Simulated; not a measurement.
The system is RbH.

```
Rb H
1.0
     0.00000    3.01850    3.01850
     3.01850    0.00000    3.01850
     3.01850    3.01850    0.00000
Rb H
1 1
Direct
  0.00000 0.00000 0.00000
  0.50000 0.50000 0.50000
```

Base run:

* Program: an electronic-structure code
* Functional: HSE06
* Potentials or basis: all-electron PAW datasets made for the crystal
* Cutoff: 220 eV (chosen from the basis error)
* k mesh: 6 × 6 × 6
* Occupations: fermi-dirac, width 0.05 eV
* Spin: no spin polarisation

Its results: band gap on the k mesh 3.91 eV, direct; pressure -0.1 GPa.

Q: The run is repeated on the same cell with these changes: functional from HSE06 to PBE; cutoff from 220 eV (chosen from the basis error) to 200 eV (chosen from the basis error). What comes out?

A: Band gap on the k mesh 2.92 eV, direct; pressure 0.1 GPa.

HSE06 gives the wider gap, since exact exchange removes part of the self-interaction.

A k mesh can miss the band edges.

Wall-clock times with 2 atoms in the input: PBE single point, 2.5 s; HSE06 single point, 37 s. They ran on one thread of AMD EPYC 7R43 (Zen 3). Each time covers all that its run computed. The hosts were shared, and the program was a development build.
